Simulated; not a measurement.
Crystal: AlAs.

```xyz
2
Lattice="0.0000 2.8304 2.8304 2.8304 0.0000 2.8304 2.8304 2.8304 0.0000" Properties=species:S:1:pos:R:3 pbc="T T T"
As    4.2456    4.2456    4.2456
Al    0.0000    0.0000    0.0000
```

Program: an electronic-structure code. Alike in all runs: task band structure; potentials or basis built-in PAW; no spin polarisation; cell as given; k mesh 4 × 4 × 4; smearing fermi-dirac 0.05 eV; the mesh is coarse, so values aren't converged.

Q: Order these runs on this cell by their pressure, lowest first.
A. level HF; cutoff (eV) 420
B. level r2SCAN50; cutoff (eV) 500
C. level HSE03; cutoff (eV) 420

A: B (-0.9 GPa), C (1.4 GPa), A (4.1 GPa).

Caveats: all runs use coarse meshes; the PAW data sets come from PBE, with cores solved anew for the run's functional, which leaves a small shift of forces and pressure; the thresholds are loose for stress.

Wall-clock times with 2 atoms in the input: HSE03 band structure, 2.2 min; HF band structure, 2.2 min; r2SCAN50 band structure, 2.5 min. They ran on 2 threads of Intel Xeon at 2.7 GHz. This isn't a like-for-like benchmark. The hosts were shared, and the program was a development build.
